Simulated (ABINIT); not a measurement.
Runs of ABINIT 10.8.3 (patched build) on MnSe. Symmetry: Fm-3m, No. 225, cubic system. Conventional cell: a = 5.469 Å, b = 5.469 Å, c = 5.469 Å, α = 90.00°, β = 90.00°, γ = 90.00°. Around Mn (site symmetry m-3m) lie 6 Se at 2.73 Å. Se (site symmetry m-3m) is surrounded by 6 Mn at 2.73 Å. The cell is a database's computed one.

```csv
task,level,potentials or basis,U,k mesh,cutoff (eV),double counting (usepawu),occupation projector (dmatpuopt),perturbed atom,perturbed element,parameter computed,mesh quality,gap on the mesh (eV),pressure (GPa),moment (μB)
Hubbard U by linear response,PBEsol+U,JTH PAW PBE v2.0,Mn d U = 2 eV,4 × 4 × 4,599,1,3,1,Mn,U,coarse,none,-,4.91
optical spectrum,PBEsol,PseudoDojo NC SR PBEsol v0.4.1 standard,-,"6 × 6 × 6, with 4 shifts",1143,-,-,-,-,-,not flagged,-,(b),4.80
Hund's J by linear response,PBEsol+U,"unnamed-code PAW PBE default generated set, frozen core",Mn d U = 0 eV,4 × 4 × 4,419,1,1,1,Mn,J,coarse,none,-6.6,4.63
single point,PBEsol,PseudoDojo NC SR PBEsol v0.4.1 standard,-,6 × 6 × 6,1143,-,-,-,-,-,not flagged,none,(a),4.67
```

Alike in all rows: spin collinear, ferromagnetic start; cell as given; smearing fermi-dirac 0.05 eV.

Problem. Fill in the values left out.

Solution. (a) -7.2; (b) -6.0.

Caveats: some runs use coarse meshes; a cell with one magnetic atom can't hold antiferromagnetic order, which such compounds often take; the shifted atom has its images in every cell, so this scalar value isn't converged in cell size and belongs to these projectors alone (some runs); the PAW data sets were made with another functional, which shifts forces and pressure a little (some runs); Libxc's GGAs can fail where the two spin gradients oppose each other (some runs); the intraband (Drude) term is left out (some runs); spectra need much finer meshes, so this one isn't converged (some runs); independent-particle spectra lack excitons (some runs).

A k mesh can miss the band edges, and the runs leave out spin-orbit coupling on Se.

A gap of «none» marks a metal or a gap under the smearing width.

The runs don't all hold the same shells in valence.

Run times: 4 timed runs behind this (inputs of 2 atoms) took 2.4 to 12 min of wall time each, on one thread of Arm Neoverse V1 or Intel Xeon Platinum 8259CL (Skylake/Cascade Lake). Of these: PBEsol single point, 2.4 min. The hosts were shared with other jobs, which can slow a run.
